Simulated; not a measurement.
Crystal: Al2O3.

```xyz
5
Lattice="2.8843 0.0000 0.0000 -1.4422 2.4979 0.0000 0.0000 0.0000 9.3368" Properties=species:S:1:pos:R:3 pbc="T T T"
Al    0.0000    0.0000    7.9363
Al    0.0000    0.0000    1.4004
O     0.0000    1.6653    7.2610
O     1.4422    0.8326    0.0000
O     0.0000    1.6653    2.0757
```

Measurements of this composition are mostly on another form, of space group No. 167.

- Program: an electronic-structure code
- Task: relaxation of cell and atoms
- Functional: r2SCAN
- Dispersion: D4
- Potentials or basis: built-in PAW
- Cutoff: 500 eV (not typed: the program's choice for these potentials)
- k mesh: 11 × 11 × 3
- Occupations: fermi-dirac, width 0.05 eV
- Spin: no spin polarisation

At the start: volume 13.45 Å³/atom.

Question: How do energy, volume and symmetry change on relaxing?

Answer: It ends after 15 steps and the volume is 10.29 Å³/atom (-23.6 %); space group P-6m2 (No. 187, to 0.05 Å).

Step by step:
| step | energy change (eV) | largest force (eV/Å) | volume (Å³) |
| --- | --- | --- | --- |
| 1 | 0.0000 | 0.4122 | 67.27 |
| 2 | -0.0289 | 0.2677 | 65.83 |
| 3 | -0.0470 | 0.0508 | 62.79 |
| 4 | -0.0520 | 0.0141 | 61.75 |
| 5 | -0.0574 | 0.0614 | 60.78 |
| 6 | -0.0641 | 0.1355 | 58.79 |
| 7 | -0.0788 | 0.2332 | 55.45 |
| 8 | -0.0998 | 0.2415 | 52.36 |
| 9 | -0.1129 | 0.0444 | 51.83 |
| 10 | -0.1134 | 0.0142 | 51.73 |
| 11 | -0.1136 | 0.0114 | 51.61 |
| 12 | -0.1137 | 0.0016 | 51.48 |
| 13 | -0.1072 | 0.0030 | 51.48 |
| 14 | -0.1072 | 0.0008 | 51.43 |
| 15 | -0.1072 | 0.0009 | 51.43 |

Final structure:
```
Al O
1.0
     2.84961    0.00000    0.00000
    -1.42481    2.46784    0.00000
     0.00000    0.00000    7.31291
Al O
2 3
Direct
  0.00000 0.00000 0.81079
  0.00000 0.00000 0.18921
  0.33333 0.66667 0.71950
  0.66667 0.33333 0.00000
  0.33333 0.66667 0.28050
```

Caveat: the volume moved by over 15 %; the plane-wave basis is chosen anew once the cell has moved, so the energies of steps on either side of that aren't comparable; the PAW data sets come from PBE, with cores solved anew for the run's functional, which leaves a small shift of forces and pressure.

Time and hardware: the r2SCAN+D4 cell relaxation behind this (5 atoms in its input) took 76 s on 2 threads of Arm Neoverse V2, with a peak memory of 0.53 GiB. The command was `dft run input.yaml --threads 2 --pin off --max-ram 5632MiB --backend cpu --events-out ev --progress --plain --runs-dir out`. The host was shared, so the time is rough. The program was a development build.
